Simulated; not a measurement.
In2Se3:

```
In Se
1.0
     3.97541    0.00000    0.00000
     1.98610    3.44403    0.00000
     0.01644    0.02833    9.86408
In Se
2 3
Direct
  0.66685 0.66583 0.18963
  0.33315 0.33417 0.81037
  0.66656 0.66882 0.67635
  0.33344 0.33118 0.32365
  0.00000 0.00000 0.00000
```

The cell comes from a database or a generator and needn't be the stable form of this composition.

Base run:

- Program: an electronic-structure code
- Functional: PBE0
- Potentials or basis: built-in PAW
- Cutoff: 420 eV (not typed: the program's choice for these potentials)
- k mesh: 6 × 6 × 2
- Occupations: fermi-dirac, width 0.05 eV
- Spin: no spin polarisation

Its results: band gap on the k mesh 1.46 eV, indirect (least direct gap 1.84 eV); pressure -0.5 GPa; largest force 0.157 eV/Å.

**Question.** The run is repeated on the same cell with these changes: functional from PBE0 to HSE06. What comes out?

**Answer.** Band gap on the k mesh 0.82 eV, indirect (least direct gap 1.21 eV); pressure -0.4 GPa; largest force 0.137 eV/Å.

Caveats: spin-orbit coupling is left out, which moves the levels of the heavy elements; the PAW data sets come from PBE, with cores solved anew for the run's functional, which leaves a small shift of forces and pressure; the thresholds are loose for stress.

A k mesh can miss the band edges.

Wall-clock times with 5 atoms in the input: PBE0 single point, 62 s; HSE06 band structure, 2 min. They ran on one NVIDIA H100 GPU, with 2 threads of AMD EPYC 7R13 (Zen 3). The times give a sense of scale, and aren't a controlled comparison. The hosts were shared, so the times are rough. The program was a development build.
